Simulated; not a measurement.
Mg2NF, relaxation

Run with:

```bash
dft run input.yaml --threads 2 --pin off --max-ram 2560MiB --backend cpu --events-out ev --progress --plain --runs-dir out
```

The input file (plane waves):

```yaml
crystal:
  lattice:
    - [0.0, 4.167212, 0.0]
    - [4.167212, 0.0, 0.0]
    - [2.083606, 2.083606, -4.998465]
  atoms:
    - { symbol: "N", position: [0.5, 0.5, 0.0] }
    - { symbol: "N", position: [0.25, 0.75, 0.5] }
    - { symbol: Mg, position: [0.1595, 0.1595, 0.681] }
    - { symbol: Mg, position: [0.9095, 0.4095, 0.181] }
    - { symbol: Mg, position: [0.5905, 0.0905, 0.819] }
    - { symbol: Mg, position: [0.8405, 0.8405, 0.319] }
    - { symbol: F, position: [0.0, 0.0, 0.0] }
    - { symbol: F, position: [0.75, 0.25, 0.5] }
  symmetry: { tolerance: 0.0003 }
kpoints:
  mp_grid: { grid: [6, 6, 6], shift: [0, 0, 0] }
magnetization:
  spin_polarized: false
scf:
  occupations: { method: fermi_dirac }
  lower_state_search: "off"
hamiltonian:
  pseudopotentials: { kind: paw }
  xc: pbe
basis:
  ecutwfc: 420
  fft_grid_basis: typed
relax:
  max_steps: 80
  cell: { p_target: 0.0 }
output:
  forces: true
  stress: true
  eigenvalues: true
  bader: true
  populations: true
  elf: true
  write_potential: true
  volumetric_format: npy
  dos:
    e_range: [-12, 8]
    de: 0.05
    projected: { site_lists: { F: [F], Mg: [Mg], "N": ["N"] } }
checkpoint:
  read: saved_state
```

Origin of the cell: a database entry, scaled a little.

The smearing width isn't typed, so it takes its default of 0.1 eV.

The saved state is a converged single point of the same cell.

Steps («new basis» is an SCF on plane waves selected anew at the same cell):

| step | ΔF (meV/atom) | max force component (eV/Å) | P (GPa) | volume (Å³) | SCF iterations | step was |
| --- | --- | --- | --- | --- | --- | --- |
| 1 | 0.0 | 11.285 | 39.73 | 86.80 | 6 | accepted |
| 2 | -521.9 | 8.219 | 24.64 | 87.99 | 6 | accepted |
| 3 | -1108.5 | 4.626 | 8.55 | 89.15 | 6 | accepted |
| 4 | -1447.8 | 3.170 | 3.90 | 87.46 | 6 | accepted |
| 5 | -1695.2 | 2.383 | 1.56 | 86.11 | 6 | accepted |
| 6 | -1886.9 | 1.688 | 1.12 | 84.77 | 6 | accepted |
| 7 | -1998.0 | 0.628 | 2.04 | 85.62 | 7 | accepted |
| 8 | -2031.7 | 0.122 | 1.89 | 87.90 | 7 | accepted |
| 9 | -2033.6 | 0.034 | -2.16 | 92.26 | 7 | accepted |
| 10 | -2036.0 | 0.017 | 0.50 | 90.04 | 6 | accepted |
| 11 | -2036.0 | 0.001 | 0.01 | 90.30 | 5 | accepted |
| 12 | -2037.6 | 0.002 | 0.29 | 90.30 | 7 | new basis |
| 13 | -2037.5 | 0.000 | 0.02 | 90.55 | 5 | accepted |
| 14 | -2037.6 | 0.000 | 0.02 | 90.55 | 6 | new basis |

Before:

Space group I4_1/amd (No. 141); the run's cell has a = 4.167 Å, b = 4.167 Å, c = 5.802 Å, α = 68.96°, β = 68.96°, γ = 90.00°. Shortest distances: F–Mg 1.59 Å, Mg–Mg 2.19 Å, Mg–N 2.27 Å, F–N 2.95 Å, N–N 3.25 Å, F–F 3.25 Å.

After:

Space group I4_1/amd (No. 141); the run's cell has a = 4.218 Å, b = 4.218 Å, c = 5.899 Å, α = 69.05°, β = 69.05°, γ = 90.00°. Shortest distances: Mg–N 2.14 Å, F–Mg 2.14 Å, Mg–Mg 2.75 Å, F–N 2.98 Å, N–N 3.31 Å, F–F 3.31 Å.

```xyz
8
Lattice="0.0000 4.2182 0.0000 4.2182 0.0000 0.0000 2.1091 2.1091 -5.0891" Properties=species:S:1:pos:R:3 pbc="T T T"
N     2.1091    2.1091    0.0000
N     4.2182    2.1091   -2.5446
Mg    2.1091    2.1091   -2.1568
Mg    2.1091    4.2182    0.3877
Mg    2.1091    4.2182   -5.4768
Mg    4.2182    4.2182   -2.9323
F     0.0000    0.0000    0.0000
F     2.1091    4.2182   -2.5446
```

| Property | Result |
| --- | --- |
| Free energy lowered by | 2037.6 meV/atom |
| Volume change | 4.32 % |
| Final pressure | 0.02 GPa |
| Relaxation steps listed | 14 |
| Formation energy (elements under the same functional, gases as molecules, uncorrected) | -1.778 eV/atom |

Caveats: the database entry stands far from equilibrium and may be faulty; the relaxation held the start's symmetry, so the end may be a saddle point.

The run took 2.3 min on 2 threads of Arm Neoverse N1 (shared host), peak memory 0.41 GiB, from a saved density.
